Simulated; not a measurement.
Runs of the program on TiSeS. It takes space group P3m1 (No. 156, trigonal). Conventional cell: a = 3.488 Å, b = 3.488 Å, c = 6.182 Å, α = 90.00°, β = 90.00°, γ = 120.00°. Se (site symmetry 3m) is surrounded by 3 Ti at 2.57 Å. Ti (site symmetry 3m) is surrounded by 3 S at 2.41 Å and 3 Se at 2.57 Å. S (site symmetry 3m) has 3 Ti at 2.41 Å as nearest neighbours. The cell comes from a database or a generator and needn't be the stable form of this composition.

```csv
level,gap on the mesh (eV),pressure (GPa),relaxed volume (Å³/atom)
PBEsol+D3(BJ),none,0.0,17.97
PBEsol,none,0.0,19.71
PBEsol+D4,none,0.0,(a)
PBEsol+D3(BJ)-ATM,none,0.0,18.13
```

Alike in all rows: task relaxation of cell and atoms; potentials or basis built-in PAW; no spin polarisation; cell relaxed; k mesh 9 × 9 × 5; cutoff (eV) 420; smearing fermi-dirac 0.05 eV.

Estimate the missing entries.

(a) 18.73.

Caveats: the plane-wave basis is chosen anew once the cell has moved, so the energies of steps on either side of that aren't comparable; the PAW data sets come from PBE, with cores solved anew for the run's functional, which leaves a small shift of forces and pressure; the volume moved by over 15 % (some runs); this functional lacks dispersion, which binds the layers, so the pressure and a relaxed spacing across them are unreliable (some runs).

A k mesh can miss the band edges, and the runs leave out spin-orbit coupling on Se.

A gap of «none» marks a metal or a gap under the smearing width.

Cost: 4 timed runs behind this (inputs of 3 atoms) needed 24 to 31 s of wall time each, on 2 threads of Arm Neoverse V2. Among them: PBEsol cell relaxation, 24 s; PBEsol+D4 cell relaxation, 25 s; PBEsol+D3(BJ) cell relaxation, 31 s. Launch command: `dft run input.yaml --threads 2 --pin off --max-ram 5632MiB --backend cpu --events-out ev --progress --plain --runs-dir out`. This isn't a like-for-like benchmark. The hosts were shared, and the program was a development build.
